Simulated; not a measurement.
The system is Ti2Sn.

```xyz
6
Lattice="4.6530 0.0000 0.0000 -2.3265 4.0296 0.0000 0.0000 0.0000 5.7000" Properties=species:S:1:pos:R:3 pbc="T T T"
Sn    2.3265    1.3432    4.2750
Sn    0.0000    2.6864    1.4250
Ti    0.0000    0.0000    2.8500
Ti    0.0000    0.0000    0.0000
Ti    2.3265    1.3432    1.4250
Ti    0.0000    2.6864    4.2750
```

| Property | Result |
| --- | --- |
| Program | unnamed code |
| Task | relaxation of cell and atoms |
| Functional | PBEsol |
| Potentials or basis | built-in PAW |
| Cutoff | 420 eV (not typed: the program's choice for these potentials) |
| k mesh | 7 × 7 × 5 |
| Occupations | fermi-dirac, width 0.05 eV |
| Spin | no spin polarisation |

At the start: volume 17.81 Å³/atom.

Task: How do energy, volume and symmetry change on relaxing?

Result: It ends after 4 steps and the volume is 17.69 Å³/atom (-0.7 %); space group P6_3/mmc (No. 194, to 0.05 Å).

Step by step:
| step | energy change (eV) | largest force (eV/Å) | volume (Å³) |
| --- | --- | --- | --- |
| 1 | 0.0000 | 0.0000 | 106.87 |
| 2 | -0.0533 | 0.0000 | 106.39 |
| 3 | -0.0539 | 0.0000 | 106.13 |
| 4 | -0.0539 | 0.0000 | 106.13 |

Final structure:
```cif
data_structure
_symmetry_space_group_name_H-M 'P 1'
_symmetry_Int_Tables_number 1
_cell_length_a 4.6933
_cell_length_b 4.6933
_cell_length_c 5.5635
_cell_angle_alpha 90.000
_cell_angle_beta 90.000
_cell_angle_gamma 120.000
_cell_volume 106.13
loop_
_atom_site_label
_atom_site_type_symbol
_atom_site_fract_x
_atom_site_fract_y
_atom_site_fract_z
_atom_site_occupancy
Sn1 Sn 0.66667 0.33333 0.75000 1
Sn2 Sn 0.33333 0.66667 0.25000 1
Ti1 Ti 0.00000 0.00000 0.50000 1
Ti2 Ti 0.00000 0.00000 0.00000 1
Ti3 Ti 0.66667 0.33333 0.25000 1
Ti4 Ti 0.33333 0.66667 0.75000 1
```

Caveat: the plane-wave basis is chosen anew once the cell has moved, so the energies of steps on either side of that aren't comparable; the PAW data sets come from PBE, with cores solved anew for the run's functional, which leaves a small shift of forces and pressure.

Timing: a run of the PBEsol cell relaxation behind this (6 atoms in its input) took 27 s (wall time) on one thread of Intel Xeon at 2.3 GHz, with a peak memory of 0.47 GiB. Command: `dft run input.yaml --threads 1 --pin off --max-ram 3584MiB --backend cpu --events-out ev --progress --plain --runs-dir out`. The host was shared, so the time is rough. The program was a development build.
